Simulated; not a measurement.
Crystal: AlRh.

```
Rh Al
1.0
     2.97732    0.00000    0.00000
     0.00000    2.97732    0.00000
     0.00000    0.00000    2.97732
Rh Al
1 1
Cartesian
  1.4887 1.4887 1.4887
  0.0000 0.0000 0.0000
```

The cell comes from a database or a generator and needn't be the stable form of this composition.

Base run:

```yaml
Program: an electronic-structure code
Functional: PBEsol
Potentials_or_basis: all-electron LAPW, scalar-relativistic
Cutoff: 246 eV (chosen from the basis error)
Basis_error_allowed: 0.001 eV/atom
k_mesh: 9 × 9 × 9
Occupations: fermi-dirac, width 0.05 eV
Spin: no spin polarisation
```

Its results: pressure -1.2 GPa.

Problem. The run is repeated on the same cell with these changes: functional from PBEsol to LDA. What comes out?

Solution. Pressure -6.2 GPa.

LDA binds more tightly than PBEsol, so the same cell stands under less pressure.

Wall time of the runs with 2 atoms in the input: LDA band structure, 11 s; PBEsol band structure, 11 s. They ran on one thread of Arm Neoverse V1. Each time covers all that its run computed. The hosts were shared with other jobs. The program was a development build.
